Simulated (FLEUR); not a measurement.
## Cu3N in FLEUR: convergence with k mesh

The system is Cu3N.

```
Cu N
1.0
     3.80700    0.00000    0.00000
     0.00000    3.80700    0.00000
     0.00000    0.00000    3.80700
Cu N
3 1
Direct
  0.00000 0.00000 0.50000
  0.00000 0.50000 0.00000
  0.50000 0.00000 0.00000
  0.00000 0.00000 0.00000
```

| Property | Result |
| --- | --- |
| Program | FLEUR MaX-R8.1 (later development tree) |
| Task | convergence study |
| Functional | LDA |
| Potentials or basis | all-electron |
| Basis | FLAPW |
| Kmax | 4.9 1/bohr |
| k mesh | 2 × 2 × 2 |
| Occupations | fermi-dirac, width 0.05 eV |
| Spin | no spin polarisation |

These are the settings of the first run; the series varies k mesh, with any setting tied to it.

Hardware: 1 thread of Arm Neoverse V1 (shared host).

Q: The values tried are 2 × 2 × 2, 3 × 3 × 3, 4 × 4 × 4, 5 × 5 × 5, 6 × 6 × 6, 7 × 7 × 7, 9 × 9 × 9, 10 × 10 × 10, loosest first. From which on does the energy stay within 1 meV/atom of the tightest run that finished?

A: From 9 × 9 × 9 on.

| k mesh | energy less the tightest run, at zero smearing (meV/atom) | gap on the mesh (eV) | SCF cycles | CPU time (s) | peak memory (GiB) |
| --- | --- | --- | --- | --- | --- |
| 2 × 2 × 2 | 277.05 | - | 21 | 39 | 0.07 |
| 3 × 3 × 3 | -21.02 | 1.660 | 19 | 34 | 0.07 |
| 4 × 4 × 4 | 15.21 | 0.162 | 20 | 77 | 0.08 |
| 5 × 5 × 5 | -4.06 | 1.431 | 19 | 71 | 0.07 |
| 6 × 6 × 6 | 2.07 | 0.180 | 20 | 140 | 0.08 |
| 7 × 7 × 7 | -1.26 | 0.987 | 19 | 130 | 0.08 |
| 9 × 9 × 9 | -0.68 | 0.721 | 19 | 230 | 0.08 |
| 10 × 10 × 10 | 0.00 | 0.186 | 19 | 380 | 0.09 |

Not settled before the last step: the gap on the mesh (to 0.01 eV). Meshes of other sizes hit other points, so gaps and Fermi surfaces needn't settle smoothly. The tightest run that finished is the yardstick and may itself not be fully converged.
